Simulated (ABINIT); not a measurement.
The system is GdP.

```xyz
2
Lattice="0.0000 2.8699 2.8699 2.8699 0.0000 2.8699 2.8699 2.8699 0.0000" Properties=species:S:1:pos:R:3 pbc="T T T"
Gd    0.0000    0.0000    0.0000
P     2.8699    2.8699    2.8699
```

The cell comes from a database or a generator and needn't be the stable form of this composition.

Base run:

```yaml
Program: ABINIT 10.8.3 (patched build)
Functional: LDA
Potentials_or_basis: JTH PAW LDA v2.0
Cutoff: 544 eV
k_mesh: 6 × 6 × 6
Occupations: fermi-dirac, width 0.05 eV
Spin: collinear spin, ferromagnetic start
Starting_moments: "[7.0, 0.0] μB"
Hubbard_terms: Gd f U = 5 eV
```

Its results: band gap on the k mesh none (metal or under the smearing width); pressure -4.5 GPa; net moment 1.02 μB per cell; site moments Gd +1.08; P -0.02 μB.

Question: The run is repeated on the same cell with these changes: double counting (usepawu) from 1 to 4. What comes out?

Answer: Band gap on the k mesh none (metal or under the smearing width); pressure -5.4 GPa; net moment -1.04 μB per cell; site moments Gd -1.04; P -0.00 μB.

Caveats: spin-orbit coupling is left out, which moves the levels of the heavy elements; the moment fell far below its start of 7 μB, so a state of higher moment may lie lower in energy; a cell with one magnetic atom can't hold antiferromagnetic order, which such compounds often take.

Not every run made on this cell is shown here.

Of two timed runs behind this (LDA+U single point; inputs of 2 atoms), the shorter needed 2 min of wall time and the longer 2.4 min, on one thread of Arm Neoverse V1 or Intel Xeon Platinum 8375C (Ice Lake). Launch command: `abinit run.abi > log 2>&1`. The hosts were shared with other jobs, which can slow a run.
